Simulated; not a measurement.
Structure: InGaP2 (R3m) from a database structure, at its r2SCAN minimum. In has 4 P at 2.50–2.55 Å; Ga has 4 P at 2.35–2.43 Å; P has 1 Ga at 2.35 Å and 3 In at 2.50 Å; P has 3 Ga at 2.43 Å and 1 In at 2.55 Å.

Space group R3m:H (No. 160). a = 4.015 Å, b = 4.015 Å, c = 19.755 Å, α = 90.00°, β = 90.00°, γ = 120.00°
```json
{"atom": "In", "site": "3a", "symmetry": "3m", "x": "0.3333", "y": "0.6667", "z": "0.1661"}
{"atom": "Ga", "site": "3a", "symmetry": "3m", "x": "0.6667", "y": "0.3333", "z": "0.3331"}
{"atom": "P", "site": "3a", "symmetry": "3m", "x": "0.6667", "y": "0.3333", "z": "0.2140"}
{"atom": "P", "site": "3a", "symmetry": "3m", "x": "0.3333", "y": "0.6667", "z": "0.0368"}
```

The questions ask for values computed with a PAW code on this geometry. The values are computed, non-magnetic, and not measurements.

Given (8×8×8 mesh): r2SCAN gives a direct gap of 1.08 eV at Γ.

Task: How does the gap change from r2SCAN to LDA (8×8×8)?

Result: LDA gives a direct gap of 0.49 eV at Γ. The gap differs by -0.59 eV from r2SCAN's.

Task: How does the gap change from r2SCAN to PBE (8×8×8)?

Result: PBE gives a direct gap of 0.68 eV at Γ. The gap differs by -0.40 eV from r2SCAN's.

Task: Estimate the gap with PBE+SOC on 8×8×8.

Result: With PBE+SOC the gap is 0.65 eV and direct, at Γ. Spin-orbit coupling itself accounts for -0.03 eV. The gap differs by -0.43 eV from r2SCAN's.

Task: Roughly how does the cost of the LDA run (8×8×8) compare with r2SCAN's (8×8×8)?

Result: About 0.3 times as much (30 core-seconds against 90 core-seconds, on 2 threads of Arm Neoverse N1, with other jobs on the host).

Task: What are ε∞ and the Born charges with PBE?

Result: The clamped-ion dielectric constant comes out as 11.06 along x and y, 11.05 along z. Born charges, averaged over directions: In +2.44, Ga +2.33, P -2.45 to -2.33 e.

Task: What do these levels agree on?

Result: Spin-orbit coupling moves the least or the direct gap by up to 0.03 eV, so it can be left out where a tenth of an eV counts. Among these functionals the gap stays direct.

Only the levels marked +SOC include spin-orbit coupling.
